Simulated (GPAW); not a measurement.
Runs of GPAW 26.7.0 on Si. The structure is cubic, space group Fd-3m (No. 227). The conventional cell has a = 5.444 Å, b = 5.444 Å, c = 5.444 Å, α = 90.00°, β = 90.00°, γ = 90.00°. Si (site symmetry -43m) is surrounded by 4 Si at 2.36 Å. 

| task | level | potentials or basis | cell | k mesh | cutoff (eV) | smearing | optimizer | fmax | max steps | convergence | band path | gap on the mesh (eV) | pressure (GPa) | V0 of scaled cells (Å³/atom) | B0 (GPa) |
| --- | --- | --- | --- | --- | --- | --- | --- | --- | --- | --- | --- | --- | --- | --- | --- |
| single point | PBEsol | PAW data sets generated in the run's folder for this functional, pw | as given | 8 × 8 × 8 | 600 | gaussian 0.1 eV | - | - | - | - | - | 0.52 | (d) | - | - |
| relaxation of cell and atoms | LDA | the program's PAW data sets (release 1.2.1) made for this functional, pw | relaxed | 8 × 8 × 8 | 600 | fermi-dirac 0.05 eV | BFGS | 0.02 eV/Å | 40 | density=1e-05 forces=0.0001 | - | (c) | 0.0 | - | - |
| band structure | vdW-DF | GPAW PAW data sets (gpaw-data 1.2.1), pw | as given | 8 × 8 × 8 | 600 | fermi-dirac 0.05 eV | - | - | - | - | GXWKGLUWLK,UX | 0.84 | - | - | - |
| equation of state | SOGGA | PAW data sets generated in the run's folder for this functional, pw | as given | 8 × 8 × 8 | 600 | fermi-dirac 0.05 eV | - | - | - | - | - | - | - | 20.08 | 94 |
| equation of state | RPBE+D4 | the program's PAW data sets (release 1.2.1) made for this functional, pw | as given | 8 × 8 × 8 | 600 | fermi-dirac 0.05 eV | - | - | - | - | - | - | - | 19.61 | 97 |
| equation of state | revPBE+D4 | the program's PAW data sets (release 1.2.1) made for this functional, pw | as given | 8 × 8 × 8 | 600 | fermi-dirac 0.05 eV | - | - | - | - | - | - | - | 19.69 | 97 |
| band structure | PBE | SG15 ONCV 1.2, pw | as given | 8 × 8 × 8 | 1100 | fermi-dirac 0.05 eV | - | - | - | - | GXWKGLUWLK,UX | 0.61 | 1.7 | - | - |
| equation of state | PBE+D4 | GPAW PAW data sets (gpaw-data 1.2.1), pw | as given | 8 × 8 × 8 | 600 | fermi-dirac 0.05 eV | - | - | - | - | - | - | - | (a) | 94 |
| single point | PBE | GPAW PAW data sets (gpaw-data 1.2.1), pw | as given | 8 × 8 × 8 | 600 | gaussian 0.028 eV | - | - | - | - | - | 0.62 | (b) | - | - |
| single point | LDA | the program's PAW data sets (release 1.2.1) made for this functional, pw | cell strained at random at fixed volume | 8 × 8 × 8 | 600 | gaussian 0.01 eV | - | - | - | - | - | 0.34 | -1.7 | - | - |

Alike in all rows: no spin polarisation.

Estimate the missing entries.

(a) 19.96; (b) 1.6; (c) 0.50; (d) -0.3.

Caveats: the real-space grid changes only in steps as the cell moves (some runs); the PAW data sets were made with another functional, which shifts forces and pressure a little (some runs).

A k mesh can miss the band edges.

Not every run made on this cell is shown here.

Run times: 10 timed runs behind this (inputs of 2 atoms) needed 8 to 94 s of wall time each (median 38 s), on one thread of various AMD EPYC, Arm Neoverse and Intel Xeon processors. Of these: PBEsol single point, 8 s; LDA single point, 23 s; vdW-DF band structure, 34 s; revPBE+D4 equation of state, 42 s; PBE+D4 equation of state, 69 s; PBE band structure, 94 s. This isn't a like-for-like benchmark. The hosts were shared with other jobs, which can slow a run.
